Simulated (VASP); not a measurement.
# Cu3Pt under changes of volume

One of the cells (12.341 Å³/atom); the others are scaled copies at fixed shape and fractional positions:

```
Pt Cu
1.0
     3.66838    0.00000    0.00000
     0.00000    3.66838    0.00000
     0.00000    0.00000    3.66838
Pt Cu
1 3
Direct
  0.00000 0.00000 0.00000
  0.50000 0.50000 0.00000
  0.50000 0.00000 0.50000
  0.00000 0.50000 0.50000
```

| Property | Result |
| --- | --- |
| Program | VASP 6.6.1 |
| Functional | PBEsol |
| Potentials or basis | VASP PAW PBE potentials, release 64 (Pt, Cu) |
| Cutoff | 520 eV |
| k mesh | 6 × 6 × 6 |
| Occupations | fermi-dirac, width 0.05 eV |
| Spin | no spin polarisation |

```tsv
volume (Å³/atom)	energy over the lowest point (meV/atom)	pressure (GPa)
11.848	13.24	8.9
12.095	3.16	4.1
12.341	0.00	-0.1
12.588	2.94	-3.8
12.835	?	?
```

Task: What does the run at 12.835 Å³/atom give?

Result: Energy over the lowest point 11.27 meV/atom; pressure -7.1 GPa.

Worked out: A Birch-Murnaghan fit of order 2 (a polynomial in V^(-2/3)) to the other rows has its minimum at 12.34 Å³/atom with B0 = V·E''(V) = 201 GPa. It gives 11.53 meV/atom at 12.835 Å³/atom, against the run's 11.27, and -dE/dV = -7.3 GPa, against -7.1.

Energies are extrapolated to zero smearing.

Caveats: the PAW data sets were made with another functional, which shifts forces and pressure a little.

Run times: 5 timed runs behind this (PBEsol equation of state; inputs of 4 atoms) took 23 to 25 s of wall time each (median 24 s), on 2 MPI ranks of AMD EPYC 7R43 (Zen 3). Launch command: `mpirun -np 2 vasp_std > vasp.out`. The hosts were shared with other jobs.
